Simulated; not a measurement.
Input and command of a calculation (plane waves; scalar-relativistic PAW potentials unless the input names others):

```yaml
crystal:
  lattice:
    - [2.8623092274, 0.0, 0.0]
    - [-1.4311546137, 2.2929200666, 0.0]
    - [0.0, 0.0, 9.319616091]
  atoms:
    - { symbol: Al, position: [0.0, 0.0, 0.148764454] }
    - { symbol: Al, position: [0.0, 0.0, 0.851235546] }
    - { symbol: O, position: [0.3333333333, 0.6666666667, 0.2215798693] }
    - { symbol: O, position: [0.6666666667, 0.3333333333, 0.0] }
    - { symbol: O, position: [0.3333333333, 0.6666666667, 0.7784201307] }
basis:
  ecutwfc: 420
kpoints:
  mp_grid: { grid: [12, 12, 4] }
hamiltonian:
  xc: pbesol
scf:
  max_iter: 80
output:
  forces: true
  eigenvalues: true
  stress: true
```

```bash
dft run input.yaml --threads 1 --pin off --max-ram 2560MiB --backend cpu --events-out ev --progress --plain --runs-dir out
```

Problem. Will this input run?

Solution. The program refuses it, because of no occupation method (scf.occupations: {"method": "gaussian", "width": 0.05} → not typed). With the sound run's settings it is accepted.

Abridged log:
```
Error: YAML parse error: `scf.occupations.method` is required: fixed only where the cell keeps a band gap throughout the run, explicit beside scf.occupations.values (under evaluate: without them), else a smearing such as fermi_dirac (scf.occupations.width is optional; its entry in the input reference gives the default)
```